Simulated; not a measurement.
**Point defect: Sb on a Ga site in GaP**

All numbers below come from an electronic-structure code, DFT PBE, scalar-relativistic, plane waves, PAW. Run with 420 eV cutoff, 2×2×2 k-mesh, shifted by half a step, Gaussian smearing of 0.01 eV, collinear spin in charge +1 alone.

Host crystal, relaxed:

```
Ga P
1.0
     3.88110    0.00000    0.00000
    -1.94055    3.36113    0.00000
     0.00000    0.00000    6.39383
Ga P
2 2
Cartesian
  1.9405 1.1204 3.1966
  0.0000 2.2408 -0.0003
  1.9405 1.1204 5.5885
  0.0000 2.2408 2.3916
```

Supercell of 36 atoms, rows in host cell vectors: 2 1 -1; -1 -2 -1; -1 1 -1. Atoms relax at the host's cell from a start displaced at random by 0.05 Å near the defect, so other minima may exist. The cell is small, so energies carry finite-size errors of tenths of an eV. The host's Kohn–Sham gap is 1.29 eV.

Spin-orbit coupling is left out, which matters for the bands and energies of heavy elements.

Defect: Sb on a Ga site, charge +2.

Command:

```bash
dft run input.yaml --threads 4 --pin off --max-ram 10240MiB --backend cpu --events-out ev --progress --plain --runs-dir out
```

The input:

```yaml
crystal:
  lattice:
    - [5.8216461941, 3.3611289973, -6.3938253833]
    - [0.0, -6.7222579946, -6.3938253833]
    - [-5.8216461941, 3.3611289973, -6.3938253833]
  atoms:
    - { symbol: Sb, position: [0.0627193426, 0.3926367361, 0.0601457211] }
    - { symbol: Ga, position: [0.0564154299, 0.0501141043, 0.3922372149] }
    - { symbol: Ga, position: [0.3925606322, 0.390030177, 0.7154227766] }
    - { symbol: Ga, position: [0.715127552, 0.3908690833, 0.3922149722] }
    - { symbol: Ga, position: [0.3925287869, 0.0478968033, 0.0575894557] }
    - { symbol: Ga, position: [0.0563853332, 0.7247226954, 0.7176796527] }
    - { symbol: Ga, position: [0.3869567402, 0.7214344178, 0.3890091197] }
    - { symbol: Ga, position: [0.7219125255, 0.0551146418, 0.7226665133] }
    - { symbol: Ga, position: [0.7150595274, 0.7246647086, 0.0584568448] }
    - { symbol: Ga, position: [0.7751006458, 0.1083397369, 0.1164299303] }
    - { symbol: Ga, position: [0.7763648743, 0.7781157911, 0.4457124491] }
    - { symbol: Ga, position: [0.1150446226, 0.1088254908, 0.7763734209] }
    - { symbol: Ga, position: [0.4444098203, 0.1098136892, 0.4454511517] }
    - { symbol: Ga, position: [0.1121812043, 0.7819940404, 0.1135761514] }
    - { symbol: Ga, position: [0.7751570439, 0.4487826803, 0.7759496467] }
    - { symbol: Ga, position: [0.1121912738, 0.4460418186, 0.4495393635] }
    - { symbol: Ga, position: [0.4444072452, 0.7778675061, 0.777384039] }
    - { symbol: Ga, position: [0.4499458842, 0.4451672392, 0.1127220759] }
    - { symbol: P, position: [0.9224688758, 0.2575632398, 0.9268743033] }
    - { symbol: P, position: [0.9302118918, 0.9305538076, 0.2665797299] }
    - { symbol: P, position: [0.2653772035, 0.2635615649, 0.5978878946] }
    - { symbol: P, position: [0.5973221535, 0.2633445856, 0.2666507571] }
    - { symbol: P, position: [0.265379545, 0.930342311, 0.9311200475] }
    - { symbol: P, position: [0.9302094494, 0.5990012199, 0.5981451432] }
    - { symbol: P, position: [0.2628177651, 0.5952948399, 0.2628516961] }
    - { symbol: P, position: [0.5972605828, 0.930904231, 0.5984810219] }
    - { symbol: P, position: [0.5973421763, 0.5990646341, 0.930899749] }
    - { symbol: P, position: [0.9795460141, 0.3135574909, 0.3439771588] }
    - { symbol: P, position: [0.9861060603, 0.987018135, 0.6545137441] }
    - { symbol: P, position: [0.3493172768, 0.3091715943, 0.9781738309] }
    - { symbol: P, position: [0.6544607626, 0.3193103414, 0.6540847359] }
    - { symbol: P, position: [0.3194984224, 0.9859245761, 0.3206099283] }
    - { symbol: P, position: [0.976483495, 0.6756293851, 0.9845013113] }
    - { symbol: P, position: [0.3194826355, 0.6530618735, 0.6534869591] }
    - { symbol: P, position: [0.6544267736, 0.9865321197, 0.9868751445] }
    - { symbol: P, position: [0.6511956934, 0.6538761979, 0.3214442204] }
  host:
    lattice:
      - [3.8810974627, 0.0, 0.0]
      - [-1.9405487314, 3.3611289973, 0.0]
      - [0.0, 0.0, 6.3938253833]
    atoms:
      - { symbol: Ga, position: [0.6666666667, 0.3333333333, 0.4999503395] }
      - { symbol: Ga, position: [0.3333333333, 0.6666666667, -4.96605e-05] }
      - { symbol: P, position: [0.6666666667, 0.3333333333, 0.8740496605] }
      - { symbol: P, position: [0.3333333333, 0.6666666667, 0.3740496605] }
total_charge: 2
basis:
  ecutwfc: 420
  xc_grid: 2
kpoints:
  mp_grid: { grid: [2, 2, 2], shift: [0.5, 0.5, 0.5] }
hamiltonian:
  xc: pbe
scf:
  occupations: { method: gaussian, width: 0.01 }
output:
  forces: true
  stress: false
  eigenvalues: true
  charged_corrections:
    defect_position: [0.05557211, 0.38890544, 0.05557211]
    epsilon: [[12.1747, 0.0, 0.0], [0.0, 12.1747, 0.0], [0.0, 0.0, 12.9626]]
  write_density: true
  write_potential: true
  elf: true
  volumetric_format: npy
relax:
  adjacent_minimum: "off"
  f_tol: 0.025
  max_steps: 45
```

From the output:

```
Warning: RAYON_NUM_THREADS=4 ignored (pool sized by the plan → 4); use --threads N
Crystal: 36 atoms, lattice volume = 750.660 Å³
Basis set: ecut = 420 eV, 14733 PW (Γ), exchange–correlation on 128×128×128 points (8 copies of the dense FFT grid, shifted against one another)
Bands: 198, of which v1, the nominal top of the filled ones, is band 162 counted from 1 (161 counted from 0)
Symmetry: 1 space group operations
Space group: P1 (ITA 1), of the structure as read, at distance tolerance 9.1e-5 Å
k-points: 4 of 8 (time reversal used)
relax step   1: F+E_penalty+E_count = -84425.85542459 eV  Δ(F+E_penalty+E_count) = +0.000e0 eV  max|allowed force component| = 7.927e-1 eV/Å  Δτ_max = 0.0000 Å
relax step   2: F+E_penalty+E_count = -84426.01963928 eV  Δ(F+E_penalty+E_count) = -1.642e-1 eV  max|allowed force component| = 6.261e-1 eV/Å  Δτ_max = 0.1580 Å
relax step   3: F+E_penalty+E_count = -84426.05022194 eV  Δ(F+E_penalty+E_count) = -3.058e-2 eV  max|allowed force component| = 4.989e-2 eV/Å  Δτ_max = 0.0588 Å
relax step   4: F+E_penalty+E_count = -84426.05118471 eV  Δ(F+E_penalty+E_count) = -9.628e-4 eV  max|allowed force component| = 7.692e-3 eV/Å  Δτ_max = 0.0048 Å
SCF converged after 6 iterations
Free energy (F): -84426.051185 eV
E sigma→0 (E₀):  -84426.051185 eV
Fermi energy:    7.231191 eV
```

The relaxation gained 0.20 eV in 4 steps. The run took 2.2 min on 4 threads of Arm Neoverse V2 (shared host), peak memory 2.8 GiB.